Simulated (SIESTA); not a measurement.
Mg2Ge under changes of volume

One of the cells (21.621 Å³/atom); the others are scaled copies at fixed shape and fractional positions:

```
Ge Mg
1.0
     0.00000    3.18900    3.18900
     3.18900    0.00000    3.18900
     3.18900    3.18900    0.00000
Ge Mg
1 2
Cartesian
  0.0000 0.0000 0.0000
  4.7835 4.7835 4.7835
  1.5945 1.5945 1.5945
```

```yaml
Program: SIESTA 5.4.2
Functional: LDA
Potentials_or_basis: PseudoDojo 0.4 standard (LDA files)
Basis: DZP (energy shift 0.003 Ry; two zetas on semicore shells)
Grid_cutoff: 800 Ry
Energy_shift: 0.003 Ry
k_mesh: 7 × 7 × 7
Occupations: fermi-dirac, width 0.05 eV
Spin: no spin polarisation
```

```csv
volume (Å³/atom),energy over the lowest point (meV/atom),pressure (GPa),gap on the mesh (eV)
20.324,4.07,2.0,0.17
20.756,0.46,0.7,0.19
21.188,0.00,-0.3,0.21
21.621,?,?,?
22.053,7.05,-2.2,0.25
22.486,14.06,-3.0,0.21
22.918,23.08,-3.7,0.18
```

Task: What does the run at 21.621 Å³/atom give?

Result: Energy over the lowest point 2.27 meV/atom; pressure -1.3 GPa; gap on the mesh 0.23 eV.

Worked out: A Birch-Murnaghan fit of order 3 (a polynomial in V^(-2/3)) to the other rows has its minimum at 21.04 Å³/atom with B0 = V·E''(V) = 52 GPa and B' = 4.3. It gives 2.27 meV/atom at 21.621 Å³/atom, against the run's 2.27, and -dE/dV = -1.3 GPa, against -1.3. 

Energies are extrapolated to zero smearing.

Caveats: an odd mesh through Γ misses points on the zone boundary, where band edges often lie; the basis of atomic orbitals isn't converged, which shifts pressures, moduli and gaps. Spin-orbit coupling on Ge is left out.

Time and hardware: 7 timed runs behind this (LDA single point; inputs of 3 atoms) took 33 to 42 s of wall time each (median 40 s), on one thread of Arm Neoverse V1. Launch command of the longest: `siesta Mg2Ge.fdf > Mg2Ge.out 2>&1`. The hosts were shared with other jobs, which can slow a run.
